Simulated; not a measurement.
The elements of this relaxed crystal are hidden behind letters.

```
lattice vectors (Å)
   6.3641    0.0000    0.0000
   0.0000    6.3641    0.0000
   0.0000    0.0000    6.3641
fractional positions
X 0.5000 0.5000 0.0000
X 0.5000 0.0000 0.5000
X 0.0000 0.5000 0.5000
X 0.0000 0.0000 0.0000
Z 0.1086 0.8914 0.3914
Z 0.8914 0.3914 0.1086
Z 0.3914 0.1086 0.8914
Z 0.6086 0.6086 0.6086
Z 0.8914 0.1086 0.6086
Z 0.1086 0.6086 0.8914
Z 0.6086 0.8914 0.1086
Z 0.3914 0.3914 0.3914
```

The calculation used an electronic-structure code, DFT PBE, scalar-relativistic, plane waves, PAW. Cutoff 420 eV, Γ-centred 4×4×4 mesh (12-atom cell), Gaussian smearing of 0.02 eV, no spin polarisation.

* Space group: Pa-3 (No. 205)
* Conventional cell: a = 6.364 Å
* Volume per atom: 21.48 Å³
* Density: 5.75 g/cm³
* Energy over the elements: −0.329 eV/atom
* Gap on the 4×4×4 mesh of the 12-atom cell: 0.81 eV

Energies are uncorrected and count from the elements' standard states at the same level.

Task: X is a d-block element of period 4 and Z is a p-block element of period 4. Which elements are they?

Result: X = Zn, Z = Se, so the formula is ZnSe2, here in the pyrite type. Density times volume gives a mean mass of 5.75 × 21.48/1.6605 = 74.4 u per atom, and this set has 74.4 u. Around Zn lie 6 Se at 2.68 Å; around Se lie 1 Se at 2.39 Å and 3 Zn at 2.68 Å. Other sets within the hints have nearly the same mass, so mass alone doesn't settle it; this one was computed.

Kohn–Sham gaps at this level usually fall short of measured ones. A structure relaxed within its symmetry needn't be a true minimum.

Wall time of the runs with 12 atoms in the input, where recorded: PBE single point, 8.9 s; PBE cell relaxation, 37 s. They ran on one thread of Intel Xeon 6975P-C (Granite Rapids). Launch command: `dft run input.yaml --threads 1 --pin off --max-ram 2560MiB --backend cpu --events-out ev --progress --plain --runs-dir out`. The times give a sense of scale, and aren't a controlled comparison. The hosts were shared, and the program was a development build.
